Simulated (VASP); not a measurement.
# MgSe, band structure: which settings are enough?

MgSe, Fm-3m (no. 225), 2 atoms in the cell. PBEsol, spin-orbit coupling; PAW potentials Se, Mg (PBE set). VASP 6.6.1.

Wanted: band energies at the path's corners within 0.02 eV; smallest gap over path and mesh within 0.01 eV.

What the run is for: bands; Route: KPOINTS_OPT.

Caution: the series after EDIFF ran at its loose choice, so their scatter is partly unfinished convergence.

Band energies at the path's corners: the four highest filled and four next bands alone, counted from the valence top.

POSCAR:
```
MgSe
1.0
    0.0000000000      2.7255000000      2.7255000000
    2.7255000000      0.0000000000      2.7255000000
    2.7255000000      2.7255000000      0.0000000000
Se Mg
1 1
Direct
    0.5000000000      0.5000000000      0.5000000000
    0.0000000000      0.0000000000      0.0000000000
```

The series start from Plane-wave cutoff (eV): 240; k-point mesh: 6 × 6 × 6; Electronic threshold (eV): 1e-6; Precision mode (PREC): Accurate; Bands in all (NBANDS): 32; Aspherical gradient terms in the spheres (LASPH): yes. Each series keeps the choices made before it, and each single choice may use up half of a tolerance.

## Plane-wave cutoff (eV)

| Plane-wave cutoff (eV) | Band energies at the path's corners, largest deviation (eV) | Smallest gap over path and mesh (eV) |
|---|---|---|
| 170 | 0.044 | 1.593 |
| 210 | 0.011 | 1.619 |
| 240 | 0.005 | 1.622 |
| 270 | 0.002 | 1.621 |
| 340 | 0.001 | 1.620 |
| 420 | 0.000 | 1.620 |
| 500 (reference) | 0.000 | 1.620 |

Chosen: 240, the loosest value from which every tighter one stays within half of the tolerance.

## k-point mesh

| k-point mesh | Band energies at the path's corners, largest deviation (eV) | Smallest gap over path and mesh (eV) |
|---|---|---|
| 2 × 2 × 2 | 0.370 | 1.256 |
| 3 × 3 × 3 | 0.108 | 1.518 |
| 4 × 4 × 4 | 0.035 | 1.590 |
| 5 × 5 × 5 | 0.012 | 1.614 |
| 6 × 6 × 6 | 0.004 | 1.622 |
| 7 × 7 × 7 | 0.001 | 1.624 |
| 9 × 9 × 9 (reference) | 0.000 | 1.626 |

Chosen: 6 × 6 × 6.

## Electronic threshold (eV)

| Electronic threshold (eV) | Band energies at the path's corners, largest deviation (eV) | Smallest gap over path and mesh (eV) |
|---|---|---|
| 0.001 | 0.004 | 1.626 |
| 0.0001 | 0.001 | 1.621 |
| 1e-5 | 0.001 | 1.621 |
| 1e-6 | 0.000 | 1.622 |
| 1e-7 (reference) | 0.000 | 1.622 |

Chosen: 0.001.

## Precision mode (PREC)

| Precision mode (PREC) | Band energies at the path's corners, largest deviation (eV) | Smallest gap over path and mesh (eV) | Time (s) |
|---|---|---|---|
| SingleN | 0.005 | 1.621 | 10 |
| Normal | 0.000 | 1.626 | 10 |
| Accurate (reference) | 0.000 | 1.626 | 19 |

Chosen: SingleN.

## Bands in all (NBANDS)

| Bands in all (NBANDS) | Band energies at the path's corners, largest deviation (eV) | Smallest gap over path and mesh (eV) | Time (s) |
|---|---|---|---|
| 12 | 0.007 | 1.620 | 4.8 |
| 14 | 0.001 | 1.621 | 5.4 |
| 16 | 0.002 | 1.622 | 4.9 |
| 20 | 0.001 | 1.622 | 6.7 |
| 32 | 0.001 | 1.621 | 10 |
| 52 (reference) | 0.000 | 1.620 | 16 |

Chosen: 12.

## Aspherical gradient terms in the spheres (LASPH)

| Aspherical gradient terms in the spheres (LASPH) | Band energies at the path's corners, largest deviation (eV) | Smallest gap over path and mesh (eV) | Time (s) |
|---|---|---|---|
| yes | 0.000 | 1.620 | 4.8 |
| no | 0.000 | 1.620 | 3.9 |

Chosen: yes; no other choice that stays within half of the tolerance saves 30 % of the time.

## All choices together

| Input | Band energies at the path's corners, largest deviation (eV) | Smallest gap over path and mesh (eV) | Time (s) |
|---|---|---|---|
| the program's defaults (naive) | 0.036 | 1.587 | 12 |
| chosen settings | 0.010 | 1.620 | 4.8 |
| reference settings throughout | 0.000 | 1.624 | 475 |

The tolerance is met.

## The input

INCAR:
```
SYSTEM = MgSe
GGA = PS ; LSORBIT = .TRUE.
MAGMOM = 0 0 0 0 0 0 ; LORBIT = 11
ISMEAR = 0 ; SIGMA = 0.03
LWAVE = .FALSE. ; LCHARG = .FALSE.
NBANDS = 12 ; PREC = SingleN
LASPH = .TRUE. ; LREAL = .FALSE.
ALGO = Normal ; EDIFF = 0.001
NELM = 200 ; GGA_COMPAT = .FALSE.
ENCUT = 240 ; EFERMI = MIDGAP
```

KPOINTS:
```
Automatic mesh
0
Gamma
  6 6 6
  0 0 0
```

KPOINTS_OPT:
```
path GXWKGLUWLK,UX
5
line-mode
reciprocal
 0.0000000000  0.0000000000  0.0000000000  G
 0.5000000000  0.0000000000  0.5000000000  X

 0.5000000000  0.0000000000  0.5000000000  X
 0.5000000000  0.2500000000  0.7500000000  W

 0.5000000000  0.2500000000  0.7500000000  W
 0.3750000000  0.3750000000  0.7500000000  K

 0.3750000000  0.3750000000  0.7500000000  K
 0.0000000000  0.0000000000  0.0000000000  G

 0.0000000000  0.0000000000  0.0000000000  G
 0.5000000000  0.5000000000  0.5000000000  L

 0.5000000000  0.5000000000  0.5000000000  L
 0.6250000000  0.2500000000  0.6250000000  U

 0.6250000000  0.2500000000  0.6250000000  U
 0.5000000000  0.2500000000  0.7500000000  W

 0.5000000000  0.2500000000  0.7500000000  W
 0.5000000000  0.5000000000  0.5000000000  L

 0.5000000000  0.5000000000  0.5000000000  L
 0.3750000000  0.3750000000  0.7500000000  K

 0.6250000000  0.2500000000  0.6250000000  U
 0.5000000000  0.0000000000  0.5000000000  X
```

Commands:
```
cat potpaw_PBE.64/Se/POTCAR potpaw_PBE.64/Mg/POTCAR > POTCAR
mpirun -np 1 vasp_ncl > vasp.out
```

Limits: PBEsol gaps are mostly well below measured ones; 5 points a segment give these numbers, but are too few to draw the bands.

The chosen input took VASP 6.6.1 4.8 s on 1 core (AMD EPYC 9R45 (Zen 5)), a shared host.

## An input that fails: tetrahedra on too few k points

VASP's message: IBZKPT: tetrahedron method fails for NKPT<4. NKPT = 1.

k mesh: 6 × 6 × 6 becomes 1 × 1 × 1.

Changes against the starting input:
```
- ISMEAR = 0
- NELM = 200
+ ISMEAR = -5
+ NELM = 92
```
